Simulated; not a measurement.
Ba₂N, DFT, LDA, PAW with the program's default frozen-core files, scalar-relativistic, run on 1 thread of Intel(R) Xeon(R) Platinum 8488C (Sapphire Rapids) on a shared host.

The cell comes from COD entry 1535917, which wasn't checked; take it as a given geometry. The listed cell was then made from it by scaling, straining or moving an atom.

Command: `dft run input.yaml --threads 1 --pin off --max-ram 4096MiB --backend cpu --events-out ev --progress --plain --runs-dir out`

```yaml
crystal:
  lattice:
    - [1.9953990947, 1.1520442045, 7.5068634]
    - [-1.9953990947, 1.1520442045, 7.5068634]
    - [0.0, -2.3040884089, 7.5068634]
  atoms:
    - { symbol: Ba, position: [0.2669, 0.2669, 0.2669] }
    - { symbol: Ba, position: [0.7331, 0.7331, 0.7331] }
    - { symbol: "N", position: [0.0, 0.0, 0.0] }
kpoints:
  mp_grid: { grid: [9, 9, 9] }
scf:
  occupations: { method: fermi_dirac, width: 0.02 }
hamiltonian:
  xc: lda
  pseudopotentials: { kind: paw }
output:
  forces: true
  stress: true
  eigenvalues: true
  efg: { contact_densities: true }
```

**Question.** How large is the problem that the program sets up?

**Answer.** 85 irreducible k-points, 2023 plane waves at Γ, 17 bands.

**Question.** Estimate the wall time and the peak memory.

**Answer.** 7 s of wall time for 8 SCF iterations, with a peak of 0.51 GiB. Times on shared machines scatter by tens of per cent.

**Question.** And the same cell and mesh by crystal-made all-electron datasets, asked for forces, stress, eigenvalues, efg, on the same hardware?

**Answer.** 24 s, peak memory 0.86 GiB.
